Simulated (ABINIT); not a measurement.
TiSi:

```
Ti Si
1.0
     3.79895    0.00000    0.00000
     0.00000    1.80670    2.13948
     0.00000   -1.80670    2.13948
Ti Si
1 1
Direct
  0.00000 0.04484 0.04484
  0.50000 0.55666 0.55666
```

The cell comes from a database or a generator and needn't be the stable form of this composition.

Base run:

- Program: ABINIT 10.8.3 (patched build)
- Functional: AM05
- Potentials or basis: JTH PAW PBE v2.0
- Cutoff: 490 eV
- k mesh: 7 × 10 × 10
- Occupations: fermi-dirac, width 0.05 eV
- Spin: no spin polarisation

Its results: band gap on the k mesh none (metal or under the smearing width); pressure -5.0 GPa; largest force 0.048 eV/Å.

Question: The run is repeated on the same cell with these changes: functional from AM05 to LDA. What comes out?

Answer: Band gap on the k mesh none (metal or under the smearing width); pressure -7.5 GPa; largest force 0.034 eV/Å.

LDA binds more tightly than AM05, so the same cell stands under less pressure.

Caveats: the PAW data sets were made with another functional, which shifts forces and pressure a little.

Wall times with 2 atoms in the input: LDA band structure, 5 min; AM05 band structure, 5.7 min. They ran on one thread of Arm Neoverse V1. Launch command: `abinit run.abi > log 2>&1`. This isn't a like-for-like benchmark. The hosts were shared, so the times are rough.
